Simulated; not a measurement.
# GaHO2: one candidate structure, part 2 of 3

Aim: relax GaHO2 from this start, structure listed in a database for this formula (Pmn2_1, No. 31), and see where it ends.

DFT PBE, scalar-relativistic, plane waves, PAW.

## (3) Coarse relaxation

The input, input.yaml:

```yaml
crystal:
  lattice:
    - [2.96465307, 0.0, 0.0]
    - [0.0, 4.33355558, 0.0]
    - [0.0, 0.0, 4.90006945]
  atoms:
    - { symbol: Ga, position: [0.5, 0.22475452, 0.50125106] }
    - { symbol: Ga, position: [0.0, 0.77524548, 0.00125106] }
    - { symbol: H, position: [0.5, 0.30506504, 0.01874755] }
    - { symbol: H, position: [0.0, 0.69493496, 0.51874755] }
    - { symbol: O, position: [0.0, 0.50495599, 0.64304534] }
    - { symbol: O, position: [0.5, 0.49504401, 0.14304534] }
    - { symbol: O, position: [0.0, 0.99119999, 0.35025605] }
    - { symbol: O, position: [0.5, 0.00880001, 0.85025605] }
basis:
  ecutwfc: 420
kpoints:
  mp_grid: { grid: [6, 4, 4] }
hamiltonian:
  xc: pbe
scf:
  occupations: { method: gaussian, width: 0.1 }
  lower_state_search: "off"
output:
  forces: true
  stress: true
  eigenvalues: true
relax:
  adjacent_minimum: "off"
  f_tol: 0.04
  max_steps: 70
  cell: { stress_tol: 0.4 }
```

Started as:

```bash
dft run input.yaml --threads 1 --pin off --max-ram 2560MiB --backend cpu --events-out ev --progress --plain --runs-dir out
```

Log:

```text
Warning: RAYON_NUM_THREADS=1 ignored (pool sized by the plan → 1); use --threads N
[... 10 set-up lines as earlier in the session ...]
Crystal: 8 atoms, lattice volume = 62.954 Å³
Basis set: ecut = 420 eV, 1223 PW (Γ), exchange–correlation on 40×60×72 points (8 copies of the dense FFT grid, shifted against one another)
Bands: 34, of which v1, the nominal top of the filled ones, is band 26 counted from 1 (25 counted from 0)
[... 2 set-up lines as earlier in the session ...]
k-points: 36 of 96 (time reversal used)
[... 10 set-up lines as earlier in the session ...]
SCF iter   1: F=—  HF=-9869.724161 eV  |F-HF|=—  |Δ(HF+E_count)|=         —  Δρ=1.85e-3  dr2=1.32e-3  ethr=1.77e-3  ⟨swp⟩=5.0  Hψ=4550  notcnv=0  defer=15
preconditioner: auto → Resta (q_TF=auto, 2.643 Å⁻¹)  ε∞=4.1  [insulator: Δε(μ)=3.413 eV  Ē_g=19.149 eV  σ=0.100 eV  W_gap=1.00  n_scr=20 (ndim 8)  ℏωp=33.7 eV  f_vac=0.015  D(μ)=0.00/eV (n_scr^D=0)  ε∞_Penn≈4.1]
SCF iter   2: F=—  HF=-9869.723901 eV  |F-HF|=—  |Δ(HF+E_count)|=   2.59e-4  Δρ=8.41e-4  dr2=2.19e-4  ethr=2.53e-6  ⟨swp⟩=2.0  Hψ=2412  notcnv=0  defer=15
SCF iter   3: F=—  HF=-9869.724078 eV  |F-HF|=—  |Δ(HF+E_count)|=   1.76e-4  Δρ=3.43e-4  dr2=4.64e-5  ethr=4.21e-7  ⟨swp⟩=2.1  Hψ=1601  notcnv=0  defer=15
SCF iter   4: F=—  HF=-9869.724051 eV  |F-HF|=—  |Δ(HF+E_count)|=   2.62e-5  Δρ=8.21e-5  dr2=3.09e-6  ethr=8.93e-8  ⟨swp⟩=2.4  Hψ=2051  notcnv=0  defer=15
SCF iter   5: F=—  HF=-9869.724052 eV  |F-HF|=—  |Δ(HF+E_count)|=   4.30e-7  Δρ=3.37e-5  dr2=4.64e-7  ethr=5.93e-9  ⟨swp⟩=3.0  Hψ=2054  notcnv=0  defer=15
SCF iter   6: F=-9869.724052 eV  HF=-9869.724052 eV  |F-HF|=1.57e-8  |Δ(HF+E_count)|=   5.67e-7  Δρ=8.11e-6  dr2=2.88e-8  ethr=1.92e-10  ⟨swp⟩=8.6  Hψ=5395  notcnv=0
SCF 1 converged in 6 iterations: F = -9869.724052 eV  dr2 = 2.88e-8
relax step   1: F+E_penalty+E_count = -9869.72405236 eV  Δ(F+E_penalty+E_count) = +0.000e0 eV  max|allowed force component| = 1.654e-1 eV/Å  Δτ_max = 0.0000 Å  P = +7.851 GPa  Ω = 62.954 Å³  (6 SCF iters, dr2 threshold 1.00e-7 eV, accepted)
Crystal: 8 atoms, lattice volume = 64.447 Å³
Basis set: ecut = 420 eV, 1251 PW (Γ), exchange–correlation on 40×60×72 points (8 copies of the dense FFT grid, shifted against one another)
Initial density: handed on by an earlier stage of this run
Initial wavefunctions: those handed on with the density
iter 1 solved again at ethr=1.93e-5 eV; its pass at ethr=3.10e-3 eV (dr2=1.00e-2 eV) is discarded
SCF iter   1: F=—  HF=-9869.767778 eV  |F-HF|=—  |Δ(HF+E_count)|=         —  Δρ=4.66e-3  dr2=9.74e-3  ethr=1.93e-5  ⟨swp⟩=1.3  Hψ=5373  notcnv=0
preconditioner: auto → Resta (q_TF=auto, 2.632 Å⁻¹)  ε∞=4.1  [insulator: Δε(μ)=3.158 eV  Ē_g=18.897 eV  σ=0.100 eV  W_gap=1.00  n_scr=20 (ndim 8)  ℏωp=33.4 eV  f_vac=0.017  D(μ)=0.00/eV (n_scr^D=0)  ε∞_Penn≈4.1]
SCF iter   2: F=—  HF=-9869.764990 eV  |F-HF|=—  |Δ(HF+E_count)|=   2.79e-3  Δρ=1.55e-3  dr2=1.09e-3  ethr=1.87e-5  ⟨swp⟩=2.5  Hψ=2040  notcnv=0
SCF iter   3: F=—  HF=-9869.764895 eV  |F-HF|=—  |Δ(HF+E_count)|=   9.44e-5  Δρ=7.27e-4  dr2=3.20e-4  ethr=2.10e-6  ⟨swp⟩=1.4  Hψ=1404  notcnv=0
SCF iter   4: F=—  HF=-9869.764901 eV  |F-HF|=—  |Δ(HF+E_count)|=   6.06e-6  Δρ=2.49e-4  dr2=2.98e-5  ethr=6.15e-7  ⟨swp⟩=2.2  Hψ=2118  notcnv=0
SCF iter   5: F=—  HF=-9869.764906 eV  |F-HF|=—  |Δ(HF+E_count)|=   4.79e-6  Δρ=1.04e-4  dr2=5.97e-6  ethr=5.72e-8  ⟨swp⟩=2.0  Hψ=2156  notcnv=0
SCF iter   6: F=-9869.764908 eV  HF=-9869.764908 eV  |F-HF|=2.66e-7  |Δ(HF+E_count)|=   1.80e-6  Δρ=3.25e-5  dr2=6.77e-7  ethr=1.54e-9  ⟨swp⟩=3.7  Hψ=5430  notcnv=0
SCF 2 converged in 6 iterations: F = -9869.764908 eV  dr2 = 6.77e-7
relax step   2: F+E_penalty+E_count = -9869.76490805 eV  Δ(F+E_penalty+E_count) = -4.086e-2 eV  max|allowed force component| = 3.437e-2 eV/Å  Δτ_max = 0.0051 Å  P = +2.901 GPa  Ω = 64.447 Å³  energy of the carried Pulay correction = -8.812e-3 eV  (6 SCF iters, dr2 threshold 8.00e-7 eV, accepted)
Crystal: 8 atoms, lattice volume = 65.414 Å³
Basis set: ecut = 420 eV, 1265 PW (Γ), exchange–correlation on 40×60×72 points (8 copies of the dense FFT grid, shifted against one another)
iter 1 solved again at ethr=7.31e-6 eV; its pass at ethr=3.10e-3 eV (dr2=3.80e-3 eV) is discarded
SCF iter   1: F=—  HF=-9869.770072 eV  |F-HF|=—  |Δ(HF+E_count)|=         —  Δρ=2.97e-3  dr2=3.74e-3  ethr=7.31e-6  ⟨swp⟩=1.0  Hψ=5375  notcnv=0
preconditioner: auto → Resta (q_TF=auto, 2.626 Å⁻¹)  ε∞=4.1  [insulator: Δε(μ)=3.028 eV  Ē_g=18.780 eV  σ=0.100 eV  W_gap=1.00  n_scr=20 (ndim 8)  ℏωp=33.1 eV  f_vac=0.017  D(μ)=0.00/eV (n_scr^D=0)  ε∞_Penn≈4.1]
SCF iter   2: F=—  HF=-9869.769029 eV  |F-HF|=—  |Δ(HF+E_count)|=   1.04e-3  Δρ=1.08e-3  dr2=4.82e-4  ethr=7.19e-6  ⟨swp⟩=2.1  Hψ=1962  notcnv=0
SCF iter   3: F=—  HF=-9869.768977 eV  |F-HF|=—  |Δ(HF+E_count)|=   5.13e-5  Δρ=4.71e-4  dr2=1.28e-4  ethr=9.27e-7  ⟨swp⟩=2.2  Hψ=1834  notcnv=0
SCF iter   4: F=—  HF=-9869.768994 eV  |F-HF|=—  |Δ(HF+E_count)|=   1.64e-5  Δρ=1.60e-4  dr2=1.35e-5  ethr=2.46e-7  ⟨swp⟩=2.2  Hψ=2091  notcnv=0
SCF iter   5: F=—  HF=-9869.768997 eV  |F-HF|=—  |Δ(HF+E_count)|=   2.88e-6  Δρ=7.46e-5  dr2=3.04e-6  ethr=2.59e-8  ⟨swp⟩=2.0  Hψ=2157  notcnv=0
SCF iter   6: F=-9869.768998 eV  HF=-9869.768998 eV  |F-HF|=1.64e-7  |Δ(HF+E_count)|=   7.82e-7  Δρ=1.83e-5  dr2=2.27e-7  ethr=1.54e-9  ⟨swp⟩=6.2  Hψ=5165  notcnv=0
SCF 3 converged in 6 iterations: F = -9869.768998 eV  dr2 = 2.27e-7
relax step   3: F+E_penalty+E_count = -9869.76899776 eV  Δ(F+E_penalty+E_count) = -4.090e-3 eV  max|allowed force component| = 5.350e-2 eV/Å  Δτ_max = 0.0065 Å  P = +0.080 GPa  Ω = 65.414 Å³  energy of the carried Pulay correction = -1.441e-2 eV  (6 SCF iters, dr2 threshold 8.00e-7 eV, accepted)
Crystal: 8 atoms, lattice volume = 65.613 Å³
Basis set: ecut = 420 eV, 1269 PW (Γ), exchange–correlation on 40×60×72 points (8 copies of the dense FFT grid, shifted against one another)
iter 1 solved again at ethr=2.82e-6 eV; its pass at ethr=3.10e-3 eV (dr2=1.47e-3 eV) is discarded
SCF iter   1: F=—  HF=-9869.769091 eV  |F-HF|=—  |Δ(HF+E_count)|=         —  Δρ=2.56e-3  dr2=1.48e-3  ethr=2.82e-6  ⟨swp⟩=2.2  Hψ=5379  notcnv=0
preconditioner: auto → Resta (q_TF=auto, 2.625 Å⁻¹)  ε∞=4.1  [insulator: Δε(μ)=3.041 eV  Ē_g=18.780 eV  σ=0.100 eV  W_gap=1.00  n_scr=20 (ndim 8)  ℏωp=33.1 eV  f_vac=0.017  D(μ)=0.00/eV (n_scr^D=0)  ε∞_Penn≈4.1]
SCF iter   2: F=—  HF=-9869.768778 eV  |F-HF|=—  |Δ(HF+E_count)|=   3.13e-4  Δρ=1.28e-3  dr2=3.85e-4  ethr=2.82e-6  ⟨swp⟩=2.0  Hψ=1588  notcnv=0
SCF iter   3: F=—  HF=-9869.768741 eV  |F-HF|=—  |Δ(HF+E_count)|=   3.70e-5  Δρ=1.78e-4  dr2=1.37e-5  ethr=7.40e-7  ⟨swp⟩=2.2  Hψ=1960  notcnv=0
SCF iter   4: F=—  HF=-9869.768706 eV  |F-HF|=—  |Δ(HF+E_count)|=   3.52e-5  Δρ=8.04e-5  dr2=2.75e-6  ethr=2.64e-8  ⟨swp⟩=2.0  Hψ=2080  notcnv=0
SCF iter   5: F=—  HF=-9869.768706 eV  |F-HF|=—  |Δ(HF+E_count)|=   2.88e-7  Δρ=3.40e-5  dr2=5.42e-7  ethr=5.30e-9  ⟨swp⟩=2.0  Hψ=1626  notcnv=0
SCF iter   6: F=-9869.768706 eV  HF=-9869.768706 eV  |F-HF|=2.97e-8  |Δ(HF+E_count)|=   8.96e-9  Δρ=9.78e-6  dr2=3.58e-8  ethr=3.44e-10  ⟨swp⟩=5.3  Hψ=5113  notcnv=0
SCF 4 converged in 6 iterations: F = -9869.768706 eV  dr2 = 3.58e-8
relax step   4: F+E_penalty+E_count = -9869.76870569 eV  Δ(F+E_penalty+E_count) = +2.921e-4 eV  max|allowed force component| = 4.657e-2 eV/Å  Δτ_max = 0.0106 Å  P = -0.029 GPa  Ω = 65.613 Å³  energy of the carried Pulay correction = -1.555e-2 eV  (6 SCF iters, dr2 threshold 1.79e-7 eV, accepted)
Crystal: 8 atoms, lattice volume = 65.630 Å³
iter 1 solved again at ethr=7.83e-8 eV; its pass at ethr=3.10e-3 eV (dr2=4.07e-5 eV) is discarded
SCF iter   1: F=—  HF=-9869.768979 eV  |F-HF|=—  |Δ(HF+E_count)|=         —  Δρ=4.66e-4  dr2=4.38e-5  ethr=7.83e-8  ⟨swp⟩=2.6  Hψ=5412  notcnv=0
preconditioner: auto → Resta (q_TF=auto, 2.624 Å⁻¹)  ε∞=4.1  [insulator: Δε(μ)=3.034 eV  Ē_g=18.782 eV  σ=0.100 eV  W_gap=1.00  n_scr=20 (ndim 8)  ℏωp=33.1 eV  f_vac=0.017  D(μ)=0.00/eV (n_scr^D=0)  ε∞_Penn≈4.1]
SCF iter   2: F=—  HF=-9869.768933 eV  |F-HF|=—  |Δ(HF+E_count)|=   4.62e-5  Δρ=2.36e-4  dr2=1.23e-5  ethr=7.83e-8  ⟨swp⟩=1.3  Hψ=1373  notcnv=0
SCF iter   3: F=—  HF=-9869.768932 eV  |F-HF|=—  |Δ(HF+E_count)|=   1.18e-6  Δρ=5.16e-5  dr2=1.48e-6  ethr=2.37e-8  ⟨swp⟩=2.1  Hψ=1997  notcnv=0
SCF iter   4: F=—  HF=-9869.768931 eV  |F-HF|=—  |Δ(HF+E_count)|=   2.96e-7  Δρ=1.68e-5  dr2=1.61e-7  ethr=2.85e-9  ⟨swp⟩=2.1  Hψ=2030  notcnv=0
SCF iter   5: F=-9869.768931 eV  HF=-9869.768931 eV  |F-HF|=1.38e-8  |Δ(HF+E_count)|=   1.06e-8  Δρ=6.44e-6  dr2=2.12e-8  ethr=2.61e-10  ⟨swp⟩=4.1  Hψ=4169  notcnv=0
SCF 5 converged in 5 iterations: F = -9869.768931 eV  dr2 = 2.12e-8
relax step   5: F+E_penalty+E_count = -9869.76893127 eV  Δ(F+E_penalty+E_count) = -2.256e-4 eV  max|allowed force component| = 2.522e-2 eV/Å  Δτ_max = 0.0018 Å  P = -0.031 GPa  Ω = 65.630 Å³  energy of the carried Pulay correction = -1.565e-2 eV  (5 SCF iters, dr2 threshold 1.36e-7 eV, accepted)
Basis set: ecut = 420 eV, 1269 PW (Γ), exchange–correlation on 48×60×72 points (8 copies of the dense FFT grid, shifted against one another)
Initial wavefunctions: pseudopotential atomic-orbital guess (no wavefunctions were taken with the density)
iter 1 solved again at ethr=1.20e-7 eV; its pass at ethr=3.10e-3 eV (dr2=6.25e-5 eV) is discarded
SCF iter   1: F=—  HF=-9869.785883 eV  |F-HF|=—  |Δ(HF+E_count)|=         —  Δρ=7.70e-4  dr2=2.81e-5  ethr=1.20e-7  ⟨swp⟩=3.8  Hψ=7652  notcnv=0
preconditioner: auto → Resta (q_TF=auto, 2.624 Å⁻¹)  ε∞=4.1  [insulator: Δε(μ)=3.035 eV  Ē_g=18.783 eV  σ=0.100 eV  W_gap=1.00  n_scr=20 (ndim 8)  ℏωp=33.1 eV  f_vac=0.016  D(μ)=0.00/eV (n_scr^D=0)  ε∞_Penn≈4.1]
SCF iter   2: F=—  HF=-9869.787666 eV  |F-HF|=—  |Δ(HF+E_count)|=   1.78e-3  Δρ=3.86e-4  dr2=8.56e-6  ethr=5.40e-8  ⟨swp⟩=3.0  Hψ=2160  notcnv=0
SCF iter   3: F=—  HF=-9869.788232 eV  |F-HF|=—  |Δ(HF+E_count)|=   5.66e-4  Δρ=1.24e-4  dr2=7.18e-7  ethr=1.65e-8  ⟨swp⟩=2.9  Hψ=2298  notcnv=0
SCF iter   4: F=—  HF=-9869.788289 eV  |F-HF|=—  |Δ(HF+E_count)|=   5.64e-5  Δρ=1.12e-5  dr2=3.17e-8  ethr=1.38e-9  ⟨swp⟩=2.0  Hψ=2160  notcnv=0
SCF iter   5: F=-9869.788289 eV  HF=-9869.788289 eV  |F-HF|=8.06e-8  |Δ(HF+E_count)|=   6.16e-8  Δρ=4.58e-6  dr2=3.13e-9  ethr=9.85e-12  ⟨swp⟩=5.0  Hψ=4441  notcnv=0
SCF 6 converged in 5 iterations: F = -9869.788289 eV  dr2 = 3.13e-9
relax step   6: F+E_penalty+E_count = -9869.78828888 eV  Δ(F+E_penalty+E_count) = -1.936e-2 eV  max|allowed force component| = 2.498e-2 eV/Å  Δτ_max = 0.0000 Å  P = +0.406 GPa  Ω = 65.630 Å³  stress off target by 4.24e-1 GPa  SCF on the basis re-selected at this cell (its energy is not comparable with the rows above)  (5 SCF iters)
basis re-selected at this cell: Δ(F+E_penalty+E_count) = -1.936e-2 eV, ΔP = +0.436 GPa vs the last step (what re-selecting the basis moved, of the pressure what is left beyond the Pulay correction that the steps carried, after the strain that the cell walked since its last selection, with what the two solves' SCF thresholds leave and, on support functions, any second-order correction that the steps lacked; it is no measure of the basis error at this ecutwfc). The dense FFT grid was sized anew with the basis: this SCF ran on 24×30×36 points, the steps before it on 20×30×36, so part of this shift can come from that change (see relax.cell in the input reference). This SCF's stress stands 4.24e-1 GPa from its target on what of the cell is left free (relax.cell.stress_tol is 4.00e-1 GPa) and its largest allowed force component is 2.50e-2 eV/Å (relax.f_tol is 4.00e-2 eV/Å): not within both, so this SCF does not close the relaxation
Crystal: 8 atoms, lattice volume = 65.890 Å³
iter 1 solved again at ethr=2.28e-6 eV; its pass at ethr=3.10e-3 eV (dr2=1.19e-3 eV) is discarded
SCF iter   1: F=—  HF=-9869.787699 eV  |F-HF|=—  |Δ(HF+E_count)|=         —  Δρ=2.27e-3  dr2=1.18e-3  ethr=2.28e-6  ⟨swp⟩=2.6  Hψ=5293  notcnv=0
preconditioner: auto → Resta (q_TF=auto, 2.623 Å⁻¹)  ε∞=4.1  [insulator: Δε(μ)=3.007 eV  Ē_g=18.750 eV  σ=0.100 eV  W_gap=1.00  n_scr=20 (ndim 8)  ℏωp=33.0 eV  f_vac=0.018  D(μ)=0.00/eV (n_scr^D=0)  ε∞_Penn≈4.1]
SCF iter   2: F=—  HF=-9869.787413 eV  |F-HF|=—  |Δ(HF+E_count)|=   2.86e-4  Δρ=1.10e-3  dr2=2.76e-4  ethr=2.26e-6  ⟨swp⟩=2.6  Hψ=1636  notcnv=0
SCF iter   3: F=—  HF=-9869.787362 eV  |F-HF|=—  |Δ(HF+E_count)|=   5.05e-5  Δρ=1.51e-4  dr2=1.15e-5  ethr=5.30e-7  ⟨swp⟩=2.6  Hψ=2177  notcnv=0
SCF iter   4: F=—  HF=-9869.787361 eV  |F-HF|=—  |Δ(HF+E_count)|=   8.42e-7  Δρ=7.48e-5  dr2=2.42e-6  ethr=2.21e-8  ⟨swp⟩=2.0  Hψ=2016  notcnv=0
SCF iter   5: F=-9869.787362 eV  HF=-9869.787362 eV  |F-HF|=1.59e-8  |Δ(HF+E_count)|=   1.03e-6  Δρ=3.22e-5  dr2=3.69e-7  ethr=8.65e-10  ⟨swp⟩=3.0  Hψ=4648  notcnv=0
SCF 7 converged in 5 iterations: F = -9869.787362 eV  dr2 = 3.69e-7
relax step   7: F+E_penalty+E_count = -9869.78736219 eV  Δ(F+E_penalty+E_count) = +9.267e-4 eV  max|allowed force component| = 9.766e-3 eV/Å  Δτ_max = 0.0098 Å  P = +0.036 GPa  Ω = 65.890 Å³  energy of the carried Pulay correction = -1.503e-3 eV  (5 SCF iters, dr2 threshold 4.50e-7 eV, accepted)
iter 1 solved again at ethr=4.76e-8 eV; its pass at ethr=3.10e-3 eV (dr2=2.48e-5 eV) is discarded
SCF iter   1: F=—  HF=-9869.788365 eV  |F-HF|=—  |Δ(HF+E_count)|=         —  Δρ=1.99e-4  dr2=1.14e-6  ethr=4.76e-8  ⟨swp⟩=3.9  Hψ=7972  notcnv=0
preconditioner: auto → Resta (q_TF=auto, 2.623 Å⁻¹)  ε∞=4.1  [insulator: Δε(μ)=3.001 eV  Ē_g=18.755 eV  σ=0.100 eV  W_gap=1.00  n_scr=20 (ndim 8)  ℏωp=33.0 eV  f_vac=0.018  D(μ)=0.00/eV (n_scr^D=0)  ε∞_Penn≈4.1]
SCF iter   2: F=—  HF=-9869.788564 eV  |F-HF|=—  |Δ(HF+E_count)|=   1.99e-4  Δρ=9.96e-5  dr2=2.81e-7  ethr=2.19e-9  ⟨swp⟩=3.0  Hψ=2201  notcnv=0
SCF iter   3: F=—  HF=-9869.788630 eV  |F-HF|=—  |Δ(HF+E_count)|=   6.61e-5  Δρ=2.29e-5  dr2=3.82e-8  ethr=5.40e-10  ⟨swp⟩=2.2  Hψ=1712  notcnv=0
SCF iter   4: F=-9869.788633 eV  HF=-9869.788633 eV  |F-HF|=9.93e-8  |Δ(HF+E_count)|=   3.08e-6  Δρ=4.18e-6  dr2=3.38e-9  ethr=9.85e-12  ⟨swp⟩=3.1  Hψ=4923  notcnv=0
SCF 8 converged in 4 iterations: F = -9869.788633 eV  dr2 = 3.38e-9
relax step   8: F+E_penalty+E_count = -9869.78863349 eV  Δ(F+E_penalty+E_count) = -1.271e-3 eV  max|allowed force component| = 9.565e-3 eV/Å  Δτ_max = 0.0000 Å  P = +0.052 GPa  Ω = 65.890 Å³  stress off target by 2.04e-1 GPa  SCF on the basis re-selected at this cell (its energy is not comparable with the rows above)  (4 SCF iters)
basis re-selected at this cell: Δ(F+E_penalty+E_count) = -1.271e-3 eV, ΔP = +0.016 GPa vs the last step (what re-selecting the basis moved, of the pressure what is left beyond the Pulay correction that the steps carried, after the strain that the cell walked since its last selection, with what the two solves' SCF thresholds leave and, on support functions, any second-order correction that the steps lacked; it is no measure of the basis error at this ecutwfc). This SCF's stress stands 2.04e-1 GPa from its target on what of the cell is left free (relax.cell.stress_tol is 4.00e-1 GPa) and its largest allowed force component is 9.56e-3 eV/Å (relax.f_tol is 4.00e-2 eV/Å): within both
SCF converged after 4 iterations
Free energy (F): -9869.788633 eV
Harris-Foulkes:  -9869.788633 eV  (|F-HF|=9.93e-8)
Internal energy: -9869.788633 eV  (E = F + TS)
E sigma→0 (E₀):  -9869.788633 eV
Fermi energy:    8.460736 eV
--- Per-component energies (eV) ---
  E_band       = -92.618066
  E_kinetic    = 962.145110
  E_local      = -4933.171334  (includes V_loc(G=0)·N_el)
  E_nonlocal   = 1062.908489
  E_hartree    = 2165.371307
  E_xc         = -446.995603
  E_vxc        = -511.402305  (∫ρ·V_xc dr)
  E_paw        = -4633.173805  (= ΣΔE_a)
  E_vpaw       = -1003.849848  (= ΣTr[D̂ρ^β])
  E_aug_tail   = 0.007447  (compensation charges beyond the density's cutoff)
  E_ewald      = -4046.880245
  E_smearing   = -0.000000  (= −TS)
  E_closure    = -0.000000  (closes the sum)
  Σ components = -9869.788633   (vs F -9869.788633, Δ=0.00e0)
--- Forces (eV/Å), atoms counted from 1 ---
  atom   1  Ga    -0.00000000     0.00577349    -0.00865890
  atom   2  Ga    -0.00000000    -0.00577349    -0.00865890
  atom   3  H      0.00000000     0.00114230    -0.00192929
  atom   4  H      0.00000000    -0.00114230    -0.00192929
  atom   5  O      0.00000000     0.00089837     0.00296974
  atom   6  O     -0.00000000    -0.00089837     0.00296974
  atom   7  O      0.00000000     0.00956480     0.00761939
  atom   8  O      0.00000000    -0.00956480     0.00761939
  max |Σ_I F_I| component: 1.88e-6 eV/Å
--- Stress (GPa, compression-positive) ---
       -0.015299       0.000000       0.000000
        0.000000      -0.031973       0.000000
        0.000000       0.000000       0.203503
  P = ⅓ Tr σ = 0.0521 GPa (0.521 kbar)
--- Band table (eV; the first three rows and the last of 36) ---
  k-point 0: bands = ["-12.2202", "-10.9714", "-9.6603", "-9.5776", "-5.7695", "-5.5880", "-5.5608", "-5.5601", "-5.5369", "-5.4081", "-5.3771", "-5.3668", "-5.3442", "-4.8573", "-0.2426", "1.7193", "1.9015", "2.8854", "4.4656", "4.5345", "5.9815", "6.0593", "6.6717", "6.6852", "6.7251", "6.9518", "9.9608", "14.4115", "14.8976", "16.2062", "17.7161", "19.2347", "19.6683", "19.9656"]
  k-point 1: bands = ["-12.0565", "-11.1717", "-9.6608", "-9.6131", "-5.6841", "-5.5763", "-5.5575", "-5.5570", "-5.5028", "-5.4058", "-5.3724", "-5.3676", "-5.3516", "-4.9698", "-0.0075", "1.4082", "2.0338", "3.4218", "4.3260", "4.6502", "5.7308", "5.7756", "6.1659", "6.6164", "6.7041", "6.7581", "11.0232", "14.0779", "15.7229", "16.3888", "17.9295", "19.1755", "19.4305", "20.0048"]
  k-point 2: bands = ["-11.6341", "-11.6341", "-9.6518", "-9.6518", "-5.5768", "-5.5768", "-5.5539", "-5.5539", "-5.4440", "-5.4440", "-5.3638", "-5.3638", "-5.2240", "-5.2240", "0.5951", "0.5951", "3.0884", "3.0884", "4.6495", "4.6495", "5.1382", "5.1382", "6.2770", "6.2770", "6.7641", "6.7641", "12.7954", "12.7954", "16.9204", "16.9204", "18.0724", "18.0724", "19.6440", "19.6440"]
  k-point 35: bands = ["-11.0195", "-11.0195", "-9.7006", "-9.7006", "-5.5209", "-5.5209", "-5.4386", "-5.4386", "-5.4085", "-5.4085", "-5.3029", "-5.3029", "-5.0038", "-5.0038", "0.6951", "0.6951", "1.4070", "1.4070", "3.8924", "3.8924", "5.3255", "5.3255", "5.4908", "5.4908", "6.4659", "6.4659", "13.2462", "13.2462", "16.3682", "16.3682", "19.0662", "19.0662", "19.8921", "19.8921"]
--- Relaxed structure (6 steps of the walk, 6 accepted, 2 SCFs on fresh bases) ---
  F+E_penalty+E_count = -9869.78863349 eV   max|allowed force component| = 9.565e-3 eV/Å   (the final SCF, on the basis selected at the relaxed cell)
  cell:  # Å, volume = 65.8896 Å³
    - [2.999408944970797, -2.5761177450602315e-18, -4.98458064826503e-18]
    - [-3.765617482130138e-18, 4.401390913957364, 5.2875130087824654e-33]
    - [-8.23866765483783e-18, 5.978735124660047e-33, 4.991038517027715]
  atoms:
    - { symbol: Ga, position: [0.5, 0.220533196433756, 0.5025606682431429] }
    - { symbol: Ga, position: [-4.626878478580295e-19, 0.7794668035662442, 0.002560668243142915] }
    - { symbol: H, position: [0.5, 0.3123208695494207, 0.018435435218073663] }
    - { symbol: H, position: [6.173960219015985e-19, 0.6876791304505792, 0.5184354352180738] }
    - { symbol: O, position: [5.465456764879737e-19, 0.5008065857683994, 0.6407581507795193] }
    - { symbol: O, position: [0.5, 0.4991934142316004, 0.14075815077951914] }
    - { symbol: O, position: [-1.0216410591065628e-19, 0.9910007592775996, 0.3515457457592643] }
    - { symbol: O, position: [0.5, 0.008999240722400728, 0.8515457457592646] }
```

It took 61 s on 1 thread of Arm Neoverse V1, shared host; peak memory 0.34 GiB.

Relaxation path:

| step | energy from step 1 (eV/cell) | largest force component (eV/Å) | pressure (GPa) | volume (Å³) |
| --- | --- | --- | --- | --- |
| 1 | 0.0000 | 0.1654 | 7.85 | 62.95 |
| 2 | -0.0409 | 0.0344 | 2.90 | 64.45 |
| 3 | -0.0449 | 0.0535 | 0.08 | 65.41 |
| 4 | -0.0447 | 0.0466 | -0.03 | 65.61 |
| 5 | -0.0449 | 0.0252 | -0.03 | 65.63 |
| 6 | -0.0642 | 0.0250 | 0.41 | 65.63 |
| 7 | -0.0633 | 0.0098 | 0.04 | 65.89 |
| 8 | -0.0646 | 0.0096 | 0.05 | 65.89 |

Step 1 is the start. Steps 6, 8 each repeat the geometry before them on a plane-wave basis chosen anew, so the energy can jump there without any move.

|  | before | after | change |
| --- | --- | --- | --- |
| a (Å) | 2.965 | 2.999 | +1.2 % |
| b (Å) | 4.334 | 4.401 | +1.6 % |
| c (Å) | 4.900 | 4.991 | +1.9 % |
| volume (Å³/atom) | 7.87 | 8.24 | +4.7 % |
| shortest distance (Å) | 1.024 | 1.024 | 0.0 % |
| space group (0.01 Å) | Pmn2_1 | Pmn2_1 | same |

The run keeps the 4 symmetry operations of the start, so it could not have lowered the symmetry.

(Part 2 of 3 ends here.)
